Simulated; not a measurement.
# From the elastic tensor of YOF to moduli and sound speeds

These are results of an electronic-structure code, DFT PBEsol, scalar-relativistic, plane waves, PAW, not measurements. Cutoff 420 eV, 6×6×6 k-points (Γ-centred), fixed occupations. No spin polarisation.

Symmetry: R-3m, No. 166, trigonal system. The conventional cell has a = 3.774 Å, b = 3.774 Å, c = 18.820 Å, α = 90.00°, β = 90.00°, γ = 120.00°. Y (site symmetry 3m) has 4 O at 2.25 Å and 4 F at 2.42 Å as nearest neighbours. O (site symmetry 3m) has 4 Y at 2.25 Å as nearest neighbours. F (site symmetry 3m) has 4 Y at 2.42 Å and 3 F at 2.58 Å and 3 O at 2.70 Å as nearest neighbours.

Relaxed-ion constants (GPa, on the Cartesian axes of the calculation):
```
239.0 104.7 100.9  25.3   0.0   0.0
104.7 239.0 100.9 -25.3   0.0   0.0
100.8 100.8 206.4   0.0   0.0   0.0
 25.3 -25.3   0.0  81.2   0.0   0.0
  0.0   0.0   0.0   0.0  81.2  25.3
  0.0   0.0   0.0   0.0  25.3  67.2
```

Density 5.318 g/cm³; 6 atoms in 77.38 Å³.

The values that follow are for a polycrystal of randomly turned grains, by Hill's mean where one number stands.

With S = C⁻¹: B_V = (C11+C22+C33+2(C12+C13+C23))/9, G_V = (C11+C22+C33−C12−C13−C23+3(C44+C55+C66))/15, 1/B_R = S11+S22+S33+2(S12+S13+S23), 15/G_R = 4(S11+S22+S33−S12−S13−S23)+3(S44+S55+S66); Hill is their mean. Then v_l = √((B+4G/3)/ρ), v_t = √(G/ρ), v_m = [(2/v_t³+1/v_l³)/3]^(−1/3) and Θ = (ħ/k_B)·v_m·(6π²n/V)^(1/3) for n atoms in the volume V; E = 9BG/(3B+G), ν = (3B−2G)/(2(3B+G)) and A^U = 5G_V/G_R + B_V/B_R − 6.

| Item | Value |
| --- | --- |
| Bulk modulus, Voigt / Reuss / Hill | 144.1 / 143.3 / 143.7 GPa |
| Shear modulus, Voigt / Reuss / Hill | 71.1 / 63.5 / 67.3 GPa |
| Young's modulus | 175 GPa |
| Poisson ratio | 0.297 |
| Pugh ratio B/G | 2.14 |
| Universal anisotropy index | 0.61 |
| Longitudinal and transverse sound speeds | 6626 and 3558 m/s |
| Debye temperature from the mean sound speed | 504 K |

Cost: 1 run of about 4.3 core-minutes, on Arm Neoverse V1 (shared hosts).

YOF is built in layers but does not behave elastically like a weakly bound layered solid. C44, which measures shear between the layers, is 81.2 GPa and exceeds the in-plane C66 of 67.2 GPa, so the layers are not elastically soft against shear over one another. This fits a fluorite-derived framework held together in all directions by ionic Y–O and Y–F bonds. The sizeable C14 and the order of the two shear constants resemble those of an anisotropic cubic fluorite viewed along its threefold axis, which suggests that much of the shear anisotropy is inherited from the parent structure.

The layering shows more clearly under compression: the tensor makes c more compressible than a, probably because the fluoride layers are held by longer bonds to a singly charged anion, whereas the oxide layers carry the stronger Y–O attraction. The close Voigt and Reuss bulk moduli show that the polycrystal average largely hides this difference. The Pugh ratio does not establish ductility in such an ionic solid, where plasticity depends on available slip systems and dislocation mobility.
